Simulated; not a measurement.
# Ba2LaTaO6: frames of a relaxation, V_O+O_i, charge +0, atoms relaxed at the host's cell

All numbers are calculated (PBEsol, no spin polarisation, no spin-orbit coupling; PAW set soft_2, 420 eV, k-mesh 2×2×2), not measured.

Positions in Å and forces in eV/Å; free energies count from the last frame.

```
20
Lattice="-6.122 0.000 0.000 -3.061 5.302 0.000 -3.061 1.767 -9.770" Properties=species:S:1:pos:R:3:forces:R:3 pbc="T T T" step=1 dE=6.102eV
Ba   -9.183    5.302   -3.711   -0.504   -3.549   -1.594
Ba   -6.122    3.535   -8.597    0.184   -0.280   -0.352
Ba   -6.122    3.535   -1.174   -0.280    0.382   -0.164
Ba   -3.061    1.767   -6.059    0.044    0.195    0.865
La   -6.122    3.535   -4.885    0.124   -0.556    1.867
La   -3.069    1.775   -9.760    0.148    0.276   -1.529
O    -7.610    2.216   -3.593   -1.871    0.211   -0.898
O    -9.581    3.715   -8.478    0.429    0.469    0.213
O    -6.520    5.482   -3.593    0.371   -0.051   -0.167
O   -10.358    6.440   -8.478    0.270   -0.150    0.282
O    -4.237    2.905   -3.593    2.913    0.544   -0.427
O    -4.634    4.853   -6.178    0.420    0.278   -0.849
O    -4.634    1.318   -1.292    1.396   -0.638    2.139
O    -8.007    4.164   -6.178   -0.229    0.578   -1.312
O    -1.885    0.629   -1.292    0.119   -0.159    0.853
O    -5.724    1.587   -6.178    0.190   -0.518   -1.168
O    -2.663    3.354   -1.292   -0.271    0.415    0.838
Ta   -9.228    5.304   -7.298   -1.108   -0.482    1.648
Ta   -3.061    1.767   -2.443   -0.087    0.133   -1.074
O    -5.846    1.826   -2.774   -2.258    2.902    0.828
```

```
20
Lattice="-6.122 0.000 0.000 -3.061 5.302 0.000 -3.061 1.767 -9.770" Properties=species:S:1:pos:R:3:forces:R:3 pbc="T T T" step=7 dE=1.168eV
Ba   -9.278    5.193   -3.746   -0.018   -0.210   -0.196
Ba   -6.123    3.496   -8.306   -0.072    0.113    0.083
Ba   -6.131    3.787   -0.974   -0.187    0.302    0.287
Ba   -3.152    1.677   -6.104   -0.068   -0.065   -0.310
La   -6.198    3.277   -4.436   -0.197   -0.166   -0.127
La   -2.880    2.105  -10.258    0.181    0.268    0.188
O    -7.915    1.734   -4.036    0.029    0.343    0.311
O    -9.464    3.780   -8.456    0.031    0.003   -0.059
O    -6.775    5.266   -3.205    0.043   -0.123   -0.093
O   -10.579    6.298   -8.392    0.195   -0.139    0.002
O    -3.995    2.826   -4.028   -0.024   -0.127   -0.151
O    -4.656    4.682   -6.018    0.007    0.033   -0.042
O    -4.079    1.425   -0.724    0.210   -0.107   -0.121
O    -7.769    4.524   -6.426    0.024   -0.053    0.053
O    -1.778    0.687   -1.470   -0.118   -0.022   -0.049
O    -5.790    1.693   -6.440   -0.083    0.005    0.071
O    -2.688    3.524   -1.656    0.034   -0.231   -0.155
Ta   -9.442    5.245   -7.147   -0.228   -0.051   -0.240
Ta   -3.158    1.764   -2.541   -0.610    0.220    0.429
O    -5.816    2.024   -2.481    0.853    0.008    0.116
```

```
20
Lattice="-6.122 0.000 0.000 -3.061 5.302 0.000 -3.061 1.767 -9.770" Properties=species:S:1:pos:R:3:forces:R:3 pbc="T T T" step=22 dE=0.000eV
Ba   -9.361    5.131   -3.711   -0.001    0.000    0.011
Ba   -6.274    3.889   -8.462   -0.006   -0.002   -0.009
Ba   -6.219    3.566   -1.566    0.003   -0.002   -0.012
Ba   -3.292    1.698   -5.813    0.001   -0.005    0.020
La   -6.311    3.448   -4.908    0.007    0.008    0.010
La   -2.901    2.017   -9.983    0.000   -0.008   -0.020
O    -7.928    2.449   -3.674   -0.008   -0.007   -0.001
O    -9.119    4.298   -8.851   -0.006    0.003    0.010
O    -6.493    5.425   -3.687    0.003    0.006   -0.001
O   -11.098    6.248   -8.078    0.000    0.002   -0.005
O    -4.436    2.847   -3.751    0.002   -0.006    0.002
O    -4.455    4.573   -6.104    0.016    0.007   -0.017
O    -3.644    0.554   -0.444   -0.013    0.000    0.020
O    -7.812    4.715   -6.449   -0.014    0.007   -0.010
O    -1.614    0.629   -1.741    0.006    0.002    0.007
O    -5.793    1.872   -6.771    0.000   -0.007   -0.009
O    -3.021    3.288   -1.222   -0.001    0.005    0.006
Ta   -9.464    5.423   -7.332    0.007   -0.008    0.019
Ta   -3.243    1.614   -2.277    0.007    0.006   -0.027
O    -5.190    1.322   -2.022   -0.001   -0.002    0.006
```

Cost: 4 timed runs behind this (inputs of 10 to 20 atoms) needed 3.3 s to 2 min of wall time each, on 8 threads of Arm Neoverse N1. For example: PBEsol single point (20 atoms), 3.3 s; PBEsol cell relaxation (10 atoms), 68 s; PBEsol relaxation (20 atoms), 2 min. Launch command: `dft run input.yaml --threads 8 --pin off --max-ram 14336MiB --backend cpu --events-out ev --progress --plain --runs-dir out`. Each time covers all that its run computed. The machines were shared, and the program was a development build.
